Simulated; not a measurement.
Ta₂O₅ — 17O NMR of the central transition

Cell: a COD entry, its atoms then relaxed with PBE in this cell.

Space group C2/c (No. 15); a = 12.7853, b = 4.8537, c = 5.5276 Å, β = 104.26°.

| site | Wyckoff | site symmetry | x | y | z |
| --- | --- | --- | --- | --- | --- |
| Ta | 8f | 1 | 0.6396 | 0.7455 | 0.2629 |
| O5 | 4e | 2 | 0.5000 | 0.5941 | 0.2500 |
| O7 | 8f | 1 | 0.3919 | 0.0571 | 0.0314 |
| O11 | 8f | 1 | 0.7947 | 0.9272 | 0.3719 |

One atom of each set is listed; the run and its k-mesh use a cell of 14 atoms with edges of 6.84, 6.84, 5.53 Å.

All values are calculated (DFT, PBE, plane waves and PAW (field gradients read without the response of the frozen cores, which leaves them typically 4 to 6 % off), scalar-relativistic, 420 eV cutoff, Γ-centred 4×4×4 k-points, Fermi–Dirac smearing 0.02 eV), not measured.

17O has I = 5/2 and Q = -25.58 mb (Pyykkö 2018); at 16.4 T its Larmor frequency is ν₀ = 94.7 MHz. Only the quadrupole interaction is simulated: positions count from each site's isotropic chemical shift, and J coupling is left out, as are shift anisotropy and dipolar coupling, which fast spinning averages.

Simulated pattern of one O site (fast magic-angle spinning, Gaussian broadening 0.03 kHz):

```json
{"offset (kHz)": "-1.048", "height": "0"}
{"offset (kHz)": "-1.002", "height": "5"}
{"offset (kHz)": "-0.956", "height": "9"}
{"offset (kHz)": "-0.910", "height": "9"}
{"offset (kHz)": "-0.864", "height": "9"}
{"offset (kHz)": "-0.818", "height": "10"}
{"offset (kHz)": "-0.772", "height": "21"}
{"offset (kHz)": "-0.726", "height": "33"}
{"offset (kHz)": "-0.680", "height": "37"}
{"offset (kHz)": "-0.634", "height": "43"}
{"offset (kHz)": "-0.588", "height": "62"}
{"offset (kHz)": "-0.542", "height": "100"}
{"offset (kHz)": "-0.496", "height": "75"}
{"offset (kHz)": "-0.450", "height": "68"}
{"offset (kHz)": "-0.404", "height": "67"}
{"offset (kHz)": "-0.358", "height": "72"}
{"offset (kHz)": "-0.312", "height": "92"}
{"offset (kHz)": "-0.266", "height": "87"}
{"offset (kHz)": "-0.220", "height": "65"}
{"offset (kHz)": "-0.174", "height": "56"}
{"offset (kHz)": "-0.127", "height": "50"}
{"offset (kHz)": "-0.081", "height": "45"}
{"offset (kHz)": "-0.035", "height": "16"}
{"offset (kHz)": "0.011", "height": "0"}
```

(1) Which |C_Q| and η does the pattern imply?

Answers

(1) The pattern spans 0.962 kHz before broadening and its centre of gravity is at -0.415 kHz, which fixes P_Q; the places of the horns and steps fix η. That gives P_Q = 2.56 MHz, |C_Q| = 2.48 MHz and η = 0.45, the values that the calculation gives site O11 (3 Ta at 1.99–2.16 Å). The other sites have |C_Q| = 1.24, 1.09 MHz. The sign of C_Q can't be read from the pattern.

At O11 V_zz stands upright on the plane through its three neighbours (within 8°).

At this cell the PBE pressure is 5 GPa, so with PBE the cell would grow if it were relaxed. Without spin–orbit coupling the gradients at and beside Ta can be off by some per cent, at some sites by more.

Time and hardware: the run behind this (14 atoms in its input) took 71 s of wall time on one thread of Intel Xeon 6975P-C (Granite Rapids), with a peak memory of 0.61 GiB. Command: `dft run input.yaml --threads 1 --pin off --max-ram 3072MiB --backend cpu --events-out ev --progress --plain --runs-dir out`. The host was shared, so the time is rough. The program was a development build.
